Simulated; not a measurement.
**Computed properties of MgAl2C2 (P-3m1)**

All numbers come from an electronic-structure code. Calculated for a static, non-magnetic cell.

Structure: MgAl2C2 (P-3m1) from a database structure, at its r2SCAN minimum. Around Mg lie 6 C at 2.50 Å; around Al lie 4 C at 2.00–2.19 Å; around C lie 4 Al at 2.00–2.19 Å and 3 Mg at 2.50 Å.

Space group P-3m1 (No. 164). a = 3.373 Å, b = 3.373 Å, c = 5.784 Å, α = 90.00°, β = 90.00°, γ = 120.00°
```tsv
atom	site	symmetry	x	y	z
Mg	1a	-3m.	0.0000	0.0000	0.0000
Al	2d	3m.	0.6667	0.3333	0.3505
C	2d	3m.	0.3333	0.6667	0.2703
```

Relaxed lattice by functional, symmetry kept:
```json
{"functional": "PBE", "k mesh": "12×12×4", "a (Å)": "3.391", "c (Å)": "5.825", "volume (Å³/atom)": "11.60"}
{"functional": "r2SCAN", "k mesh": "12×12×4", "a (Å)": "3.373", "c (Å)": "5.784", "volume (Å³/atom)": "11.40"}
{"functional": "PBEsol", "k mesh": "12×12×4", "a (Å)": "3.376", "c (Å)": "5.774", "volume (Å³/atom)": "11.40"}
{"functional": "LDA", "k mesh": "12×12×4", "a (Å)": "3.347", "c (Å)": "5.705", "volume (Å³/atom)": "11.07"}
```

Gaps on the r2SCAN cell, each the least over its mesh and the special points:

| level | k mesh | gap (eV) | kind | edges | least direct gap (eV) | rough cost |
| --- | --- | --- | --- | --- | --- | --- |
| LDA | 12×12×4 | 1.72 | indirect | K–Γ (0.76) → (0, -0.469, 1/3) | 3.00 | 2.9 core-seconds |
| r2SCAN | 12×12×4 | 2.12 | indirect | K–Γ (0.76) → (0, -0.469, 1/3) | 3.48 | 7 core-seconds |
| HSE06 | 6×6×4 | 2.49 | indirect | K–Γ (0.76) → (0, -0.469, 1/3) | 3.92 | 80 core-seconds |
| DDH-PBE0 | 6×6×4 | 2.44 | indirect | K–Γ (0.76) → (0, -0.469, 1/3) | 3.82 | 2.3 core-minutes |
| PBE0 | 6×6×4 | 3.17 | indirect | K–Γ (0.76) → (0, -0.469, 1/3) | 4.62 | 80 core-seconds |

Wave cutoffs: 420 eV, 500 eV (r2SCAN).
Points off the special ones are mesh points or PBE's searched band edges, reused at the other levels. PBE's own run along the path (1.78 eV) came before the search for the edges and missed one, so it isn't listed. Run but not listed, since they were read on a mesh alone, on too coarse a mesh, or into states of the vacuum: LC-ωPBE.
Costs come from shared machines and give only the order. The runs had 4 threads of Intel(R) Xeon(R) Platinum 8488C (Sapphire Rapids), on a shared host.

The HSE06 gap is indirect, 2.49 eV (K–Γ (0.76 of the way from K) to k = (0, -0.469, 1/3)), below the direct gap of 3.92 eV at k = (0, 0.417, -1/4). With r2SCAN, at Γ the top three valence levels group as 2+1 from the top, spread over 8 meV.

Among these functionals the gap stays indirect.

r2SCAN (ground state on 9×9×4): ε∞: 6.93 along x and y, 7.97 along z. Born charges, averaged over directions: Mg +2.27, Al +2.15, C -3.29 e. PBE (ground state on 9×9×4): ε∞: 7.60 along x and y, 8.84 along z. Born charges, averaged over directions: Mg +2.29, Al +2.17, C -3.31 e.

On the PBEsol cell (a = 3.376 Å, c = 5.774 Å), with PBEsol: All optical modes at Γ are real, from 219 to 648 cm⁻¹ without the longitudinal term; this says nothing of other wave vectors. With the long-range field the highest mode reaches 816 cm⁻¹. The program warns that the force constants, and all that is formed from them, aren't settled on this k mesh. The clamped-ion dielectric constant comes out as 7.69 along x and y, 8.95 along z. With the ions relaxed, ε⁰ is 16.3 along x and y, 31.8 along z. Born charges, averaged over directions: Mg +2.28, Al +2.18, C -3.31 e.

Coordinates of k points refer to the reciprocal vectors of the primitive cell of the runs.

The meshes of the hybrids are coarse, so their gaps aren't converged to the digits shown.

The splittings at Γ are without spin-orbit coupling, which regroups them where it is of like size.
